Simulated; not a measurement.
Input of a run:

The input input.yaml:

```yaml
crystal:
  lattice:
    - [0.0, 2.838190747, 2.838190747]
    - [2.838190747, 0.0, 2.838190747]
    - [2.838190747, 2.838190747, 0.0]
  atoms:
    - { symbol: Lu, position: [0.5, 0.5, 0.5] }
    - { symbol: As, position: [0.0, 0.0, 0.0] }
kpoints:
  mp_grid: { grid: [8, 8, 8] }
scf:
  occupations: { method: gaussian, width: 0.011 }
hamiltonian:
  xc: pbe
  pseudopotentials: { kind: all_electron, lapw: { basis_error: 0.001 } }
output:
  forces: true
  stress: true
  eigenvalues: true
```

Potentials or basis: all-electron LAPW, scalar-relativistic.

Launch:

```bash
$ dft run input.yaml --threads 1 --pin off --max-ram 3072MiB --backend cpu --events-out ev --progress --plain --runs-dir out
```

(1) Estimate the band gap on the k mesh.

(2) Predict the pressure.

Answers

(1) none (metal or under the smearing width).

(2) 0.9 GPa.

The PBE single point behind this (2 atoms in its input) took 12 s (wall time) on one thread of Arm Neoverse V1, with a peak memory of 0.32 GiB. The host was shared, so the time is rough. The program was a development build.
